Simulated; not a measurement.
The calculation used an electronic-structure code, DFT PBE, scalar-relativistic, plane waves, PAW. Settings: cutoff 420 eV, Γ-centred meshes spaced at most about 0.3 Å⁻¹ (2π included), Gaussian smearing. Spin is collinear in cells that carry moments; the others ran without spin or lost their moments.

Temperature and zero-point effects are left out.

**Question.** Order these relaxed structures of WBr4 by energy, lowest first, with the energy over the lowest of them.
A. (no moments) Space group C2/m (No. 12), monoclinic, a = 13.990 Å, b = 6.874 Å, c = 9.134 Å, β = 128.6°. W has 4 Br at 2.46–2.52 Å, 2 Br at 2.70 Å and 1 W at 2.74 Å; Br on a site of symmetry 1 has 1 W at 2.46 Å, 1 Br at 3.26 Å and 5 Br at 3.50–3.62 Å; around Br on a site of symmetry m lie 2 W at 2.52 Å and 6 Br at 3.46–3.62 Å; Br on a second site of symmetry m is surrounded by 2 W at 2.70 Å and 7 Br at 3.46–3.50 Å.
B. (parallel moments up to 1.1 μB) Space group R3m (No. 160), trigonal, a = 8.422 Å, c = 14.115 Å. W has 4 Br at 2.39 Å; Br on a site of symmetry 3m is surrounded by 1 W at 2.39 Å; Br on a site of symmetry m has 1 W at 2.39 Å.

**Answer.** A (0 meV/atom), B (152 meV/atom). Counting Br atoms around W (those within 1.25 times the shortest such distance or 1.15 times the sum of covalent radii): A has W 6; B has W 4. Origin: A, reached from a Materials Project cell; B, invented.

Weakly bound directions are ill-defined at this level, which has no dispersion term (C2/m, R3m), and this can change margins and order among such cells. These runs have no spin–orbit coupling, which can matter for W. Another magnetic order may lie lower. Cells relaxed within their symmetry can be saddle points. Some types were kept out of the candidates beforehand, so the set may lack a known form.
